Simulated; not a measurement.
Crystal: ZnCdSeS.

```
Cd Se Zn S
1.0
     4.10752    0.00000    0.00000
    -2.05376    3.55722    0.00000
     0.00000    0.00000    6.82765
Cd Se Zn S
1 1 1 1
Direct
  0.00000 0.00000 0.51697
  0.33333 0.66667 0.35357
  0.33333 0.66667 0.98950
  0.00000 0.00000 0.89196
```

The cell comes from a database or a generator and needn't be the stable form of this composition.

Base run:

| Quantity | Value |
| --- | --- |
| Program | unnamed code |
| Functional | LDA |
| Potentials or basis | all-electron LAPW, scalar-relativistic |
| Cutoff | 277 eV (chosen from the basis error) |
| Basis error allowed | 0.002 eV/atom |
| k mesh | 8 × 8 × 4 |
| Occupations | fermi-dirac, width 0.05 eV |
| Spin | no spin polarisation |

Its results: band gap on the k mesh 0.34 eV, direct; pressure -5.4 GPa; largest force 0.095 eV/Å.

**Question.** The run is repeated on the same cell with these changes: functional from LDA to PBE. What comes out?

**Answer.** Band gap on the k mesh 0.58 eV, direct; pressure -0.4 GPa; largest force 0.037 eV/Å.

PBE binds less tightly than LDA, so the same cell stands under more pressure.

Wall-clock times with 4 atoms in the input: PBE band structure, 3.9 min; LDA band structure, 4.1 min. They ran on 2 threads of Intel Xeon at 2.5 GHz (Skylake/Cascade Lake). This isn't a like-for-like benchmark. The hosts were shared, and the program was a development build.
